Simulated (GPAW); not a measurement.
SmS:

```
Sm S
1.0
     0.00000    2.94000    2.94000
     2.94000    0.00000    2.94000
     2.94000    2.94000    0.00000
Sm S
1 1
Cartesian
  2.9400 2.9400 2.9400
  0.0000 0.0000 0.0000
```

Alike in all runs: program GPAW 26.7.0; functional PBE; potentials or basis GPAW PAW data sets (gpaw-data 1.2.1); cutoff 800 eV; basis pw; k mesh 8 × 8 × 8; occupations fermi-dirac, width 0.05 eV.

The same cell was started in several ways:

| start | free energy over the lowest (meV/atom) | net moment (μB) | site or absolute moments (μB) | gap |
| --- | --- | --- | --- | --- |
| collinear spin, ferromagnetic start of up to 6.25 μB; fixed moment 6.25 | 191.7 | 6.25 | Sm +5.60; S +0.00 | - |
| collinear spin, ferromagnetic start of up to 2.5 μB; fixed moment 2.5 | 1739.6 | 2.50 | Sm +2.83; S -0.03 | - |
| collinear spin, ferromagnetic start of up to 1.25 μB; fixed moment 1.25 | 2052.0 | 1.25 | Sm +1.40; S -0.01 | - |
| collinear spin, ferromagnetic start of up to 6.5 μB | 0.0 | 5.96 | Sm +5.54; S -0.07 | none (metal or under the smearing width) |
| collinear spin, zero start; fixed moment 0 | 2458.3 | 0.00 | - | - |
| collinear spin, ferromagnetic start of up to 3.75 μB; fixed moment 3.75 | 1092.2 | 3.75 | Sm +4.22; S -0.06 | - |
| collinear spin, ferromagnetic start of up to 5 μB; fixed moment 5 | 278.3 | 5.00 | Sm +5.21; S -0.06 | - |

Runs with fixed or held moments lie higher by the price of the constraint. A still lower state may exist.

Caveats: one-centre terms of the f shell are cut off; the magnetic or orbital state may not be the lowest; spin-orbit coupling is left out, which moves the levels of the heavy elements; without U or exact exchange the f levels are misplaced, which can close gaps and shift moments and volumes; the total moment is fixed, so each spin has its own Fermi level (some runs); the run has no moments, though such compounds are often magnetic (some runs); a magnetic state may lie lower (some runs).

Time and hardware: 7 timed runs behind this (PBE single point; inputs of 2 atoms) needed 63 s to 1.9 min of wall time each (median 99 s), on one thread of AMD EPYC 7R43 (Zen 3) or Intel Xeon 6975P-C (Granite Rapids). The hosts were shared with other jobs.
